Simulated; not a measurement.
The calculation used DFT PBE, scalar-relativistic, plane waves, PAW. All cells share a 420 eV cutoff and Γ-centred k meshes spaced about 0.3 Å⁻¹ or finer (0.25 for metals, 2π included). No spin polarisation in the final relaxations.

These are static total energies at zero pressure. All come from trial cells, and lower structures may exist.

Question: These unrelaxed guesses for WC are each relaxed within their symmetry. Order them by the energy at which they end, lowest first.
1.

```xyz
6
Lattice="3.4866 0.0000 0.0000 -1.7433 3.0195 0.0000 0.0000 0.0000 7.9877" Properties=species:S:1:pos:R:3 pbc="T T T"
W     2.5097    0.0000    5.3251
W    -1.2548    2.1734    2.6626
W     0.4885    0.8461    0.0000
C     1.7046    0.0000    1.3313
C    -0.8523    1.4762    6.6564
C     0.8910    1.5433    3.9939
```

2.

```xyz
4
Lattice="3.6767 0.0000 0.0000 -1.8384 3.1842 0.0000 0.0000 0.0000 4.9458" Properties=species:S:1:pos:R:3 pbc="T T T"
W     0.0000    2.1228    1.2364
W     1.8384    1.0614    3.7093
C     0.0000    0.0000    0.0000
C     0.0000    0.0000    2.4729
```

3.

```xyz
2
Lattice="2.6967 0.0000 0.0000 0.1775 2.7849 0.0000 0.3550 1.2215 4.0090" Properties=species:S:1:pos:R:3 pbc="T T T"
W     1.8346    1.1383    2.4360
C     2.6213    2.5536    3.4313
```

Answer: 3 (ends in P-6m2, tungsten carbide type, 0 meV/atom), 2 (ends in P6_3/mmc, anti-nickel arsenide type, 216 meV/atom), 1 (ends in Fm-3m, rock salt type, 0.45 eV/atom).

Spin–orbit coupling, which can matter for W, is left out. With atoms moved at random, P-6m2 came back. Without a clear test, and held by symmetry: P6_3/mmc and Fm-3m. The P-6m2 cell has the structure into which a cell as deposited in COD relaxes. Some types were kept out of the candidates beforehand, so the set may lack a known form.

Run times: 8 of the runs behind this (PBE cell relaxation; inputs of 2 to 6 atoms) took 13 to 82 s of wall time each (median 37 s), on one thread of Arm Neoverse V2. Launch command: `dft run input.yaml --threads 1 --pin off --max-ram 2560MiB --backend cpu --events-out ev --progress --plain --runs-dir out`. The hosts were shared with other jobs. The program was a development build.
